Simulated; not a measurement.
**PNO — O-17 nuclear quadrupole resonance**

Cell: a Materials Project structure (computed, not necessarily an observed phase), taken as it stands.

```
P N O
1.0
     4.48982    0.00000    0.00000
    -0.08920    7.00350    0.00000
    -0.01332   -0.15064    9.48509
P N O
8 8 8
Direct
  0.99567 0.99072 0.00199
  0.99584 0.75921 0.75017
  0.00489 0.98843 0.50261
  0.02465 0.75263 0.24842
  0.49586 0.48229 0.74880
  0.49191 0.49592 0.25660
  0.50392 0.26315 0.49433
  0.49666 0.26812 0.00173
  0.85981 0.87198 0.87581
  0.63676 0.37648 0.87431
  0.65120 0.36633 0.37008
  0.35735 0.36604 0.62275
  0.35903 0.38040 0.12633
  0.26010 0.63518 0.32749
  0.13286 0.86927 0.62218
  0.13383 0.88827 0.13015
  0.86529 0.88086 0.37285
  0.74633 0.11776 0.55633
  0.74552 0.12907 0.05959
  0.74540 0.62123 0.68596
  0.75308 0.63077 0.19158
  0.24658 0.62284 0.80748
  0.24591 0.12697 0.93813
  0.25156 0.11605 0.43434
```

Atom numbers follow the list; atoms alike are taken as one site, whose name carries the number of the first.

All values are calculated (DFT, r2SCAN, plane waves and PAW, scalar-relativistic, 500 eV cutoff, Γ-centred 5×4×3 k-points, Fermi–Dirac smearing 0.02 eV), not measured.

O-17: I = 5/2, Q = -25.58 mb (year-2017 value). Static lattice, zero field.

Problem. Predict the zero-field O-17 lines of each site.

Solution. For I = 5/2 and η = 0 the lines are 3|C_Q|/20 and twice that; η pulls their ratio below 2.

```json
{"site": "O17", "atoms": "17", "V_zz (10²¹ V/m²)": "13.47", "C_Q (MHz)": "-8.33", "η": "0.45", "line frequencies (MHz)": "1.50, 2.41"}
{"site": "O18", "atoms": "18", "V_zz (10²¹ V/m²)": "14.22", "C_Q (MHz)": "-8.80", "η": "0.18", "line frequencies (MHz)": "1.36, 2.62"}
{"site": "O19", "atoms": "19", "V_zz (10²¹ V/m²)": "14.20", "C_Q (MHz)": "-8.78", "η": "0.19", "line frequencies (MHz)": "1.37, 2.62"}
{"site": "O20", "atoms": "20", "V_zz (10²¹ V/m²)": "13.82", "C_Q (MHz)": "-8.55", "η": "0.26", "line frequencies (MHz)": "1.37, 2.53"}
{"site": "O21", "atoms": "21", "V_zz (10²¹ V/m²)": "13.64", "C_Q (MHz)": "-8.44", "η": "0.33", "line frequencies (MHz)": "1.41, 2.48"}
{"site": "O22", "atoms": "22", "V_zz (10²¹ V/m²)": "14.30", "C_Q (MHz)": "-8.84", "η": "0.19", "line frequencies (MHz)": "1.38, 2.63"}
{"site": "O23", "atoms": "23", "V_zz (10²¹ V/m²)": "13.83", "C_Q (MHz)": "-8.56", "η": "0.26", "line frequencies (MHz)": "1.38, 2.53"}
{"site": "O24", "atoms": "24", "V_zz (10²¹ V/m²)": "13.90", "C_Q (MHz)": "-8.60", "η": "0.26", "line frequencies (MHz)": "1.38, 2.54"}
```

At O17, O18, O19, O20, O21 and O22 and others V_zz runs parallel to the line that joins its two neighbours (within 3°) in each case.

Time and hardware: the run behind this (24 atoms in its input) needed 4.2 min of wall time on one thread of AMD EPYC 7R43 (Zen 3). The command was `dft run input.yaml --threads 1 --pin off --max-ram 2560MiB --backend cpu --events-out ev --progress --plain --runs-dir out`. The host was shared, so the time is rough. The program was a development build.
